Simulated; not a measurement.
**Defects and dopants in LaFeSi**

Calculated with a plane-wave PAW code (scalar-relativistic, PAW set soft_2), not measured. The host crystal, relaxed (Kohn–Sham gap 0.00 eV):

```
Fe La Si
1.0
     4.09288    0.00000    0.00000
     0.00000    4.09288    0.00000
     0.00000    0.00000    7.19665
Fe La Si
2 2 2
Direct
  0.00000 0.00000 0.00000
  0.50000 0.50000 0.00000
  0.50000 0.00000 0.69114
  0.00000 0.50000 0.30886
  0.50000 0.00000 0.15408
  0.00000 0.50000 0.84592
```

Atoms are relaxed in small periodic supercells at the host's cell. Formation energies are those of the neutral defect, with atoms from and to the elements' standard states and no corrections; they are left out where an element with a U changes, an open 4f shell is known to end too high at times, atoms moved far or the cell holds a carrier in a band. Distances are those to the atoms of the nearest element, out to 1.25 times the shortest (mean and range); atoms of other elements can lie among them. They are left out where the atom moved off its site or the cell is too small to hold the shell. Moments under 0.05 μB aren't shown.

| defect | method | host atoms | formation energy (eV) | nearest element, host → defect (Å) | notes |
| --- | --- | --- | --- | --- | --- |
| Li interstitial | PBE | 24 | 1.67 | – | a |
| Sr on a La site | PBE | 24 | 0.95 | 4 Fe: 3.02 → 3.15 | – |
| Lu on a Si site | PBE | 24 | 3.31 | 4 Fe: 2.33 → 2.58 | – |
| La vacancy | PBE | 24 | ? | ? | – |

Notes: a, one start site alone, and another structure may lie lower.

**Question.** Fill in the withheld row.

**Answer.** formation energy (eV): 3.04; nearest element, host → defect (Å): 4 Fe: 3.02 → 2.99.

Among the PBE rows the formation energy rises in the order Sr on a La site (0.95), Li interstitial (1.67), La vacancy (3.04), Lu on a Si site (3.31).

Caveats: a metal with Cr, Mn, Fe, Co or Ni was run without spin, and may be magnetic; one start alone; small cells.

Wall times, where recorded: PBE single point (4 runs, 24 atoms), 3.5 to 6 s each; PBE cell relaxation (8 runs, 6 atoms), 8.6 to 36 s each; PBE relaxation (4 runs, 23 to 25 atoms), 49 s to 2.9 min each. They ran on 8 threads of various Arm Neoverse and Intel Xeon processors. Launch command: `dft run input.yaml --threads 8 --pin off --max-ram 14336MiB --backend cpu --events-out ev --progress --plain --runs-dir out`. The times give a sense of scale, and aren't a controlled comparison. The machines were shared, so the times are rough. The program was a development build.
